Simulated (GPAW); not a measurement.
Set up this calculation in GPAW 26.7.0, as an ASE script.

- Task: equation of state
- Functional: revTPSS
- Dispersion: D4
- Potentials or basis: GPAW PAW data sets (gpaw-data 1.2.1)
- Cutoff: 800 eV
- Basis: pw
- k mesh: 10 × 10 × 10
- Occupations: fermi-dirac, width 0.05 eV
- Spin: no spin polarisation
- Eigensolver: davidson
- Maxiter: 150
- Eos scales: [0.94, 0.96, 0.98, 1.0, 1.02, 1.04, 1.06]

GaN:

```
Ga N
1.0
     0.00000    2.25350    2.25350
     2.25350    0.00000    2.25350
     2.25350    2.25350    0.00000
Ga N
1 1
Direct
  0.00000 0.00000 0.00000
  0.25000 0.25000 0.25000
```

The cell is a database's computed one.

One way to write it, as run:

run.py

```python
from ase import Atoms
from ase.calculators.mixing import SumCalculator
from ase.eos import EquationOfState
from ase.io import Trajectory
from ase.units import GPa
from dftd4.ase import DFTD4
from gpaw import GPAW, PW

atoms = Atoms(['Ga', 'N'],
              cell=[[0.0, 2.2535006075, 2.2535006075],
                    [2.2535006075, 0.0, 2.2535006075],
                    [2.2535006075, 2.2535006075, 0.0]],
              scaled_positions=[[0.0, 0.0, 0.0],
                                [0.25, 0.25, 0.25]],
              pbc=True)

traj = Trajectory('eos.traj', 'w')
volumes, energies = [], []
for x in [0.94, 0.96, 0.98, 1.0, 1.02, 1.04, 1.06]:
    a = atoms.copy()
    a.set_cell(atoms.cell * x**(1 / 3), scale_atoms=True)
    calc = GPAW(mode=PW(800),
                xc='MGGA_X_REVTPSS+MGGA_C_REVTPSS',
                kpts={'size': (10, 10, 10), 'gamma': True},
                occupations={'name': 'fermi-dirac', 'width': 0.05},
                nbands=11,
                convergence={'density': 1e-05, 'energy': 1e-05},
                eigensolver='davidson',
                maxiter=150,
                txt=f'eos-{x:.2f}.txt')
    a.calc = SumCalculator([calc, DFTD4(method='revtpss')])
    energies.append(a.get_potential_energy())
    volumes.append(a.get_volume())
    p = -a.get_stress()[:3].mean() / GPa
    calc.write(f'eos-{x:.2f}.gpw')
    traj.write(a)
    print(f'{x:.2f} {volumes[-1]:10.4f} A^3 {energies[-1]:14.6f} eV {p:9.3f} GPa', flush=True)

v0, e0, B = EquationOfState(volumes, energies, eos='birchmurnaghan').fit()
print(f'V0 = {v0:.4f} A^3, E0 = {e0:.6f} eV, B0 = {B / GPa:.2f} GPa')
```

Potentials or basis: GPAW PAW data sets (gpaw-data 1.2.1), pw.

Run with:

```sh
$ OMP_NUM_THREADS=1 python run.py
```

Results of the run:

```yaml
Equilibrium_volume: "11.66 Å³/atom (rough: see the caveat)"
Bulk_modulus: 210 GPa (rough)
```

Caveat: the data sets keep Ga 3d, Li 1s and Be 1s frozen, and some such compounds lay over 1.5 % in volume off other programs; the PAW data sets were made with another functional, which shifts forces and pressure a little.

Wall time 9.5 min on 1 thread of Arm Neoverse V1, with other jobs on the host, peak memory 0.58 GiB.
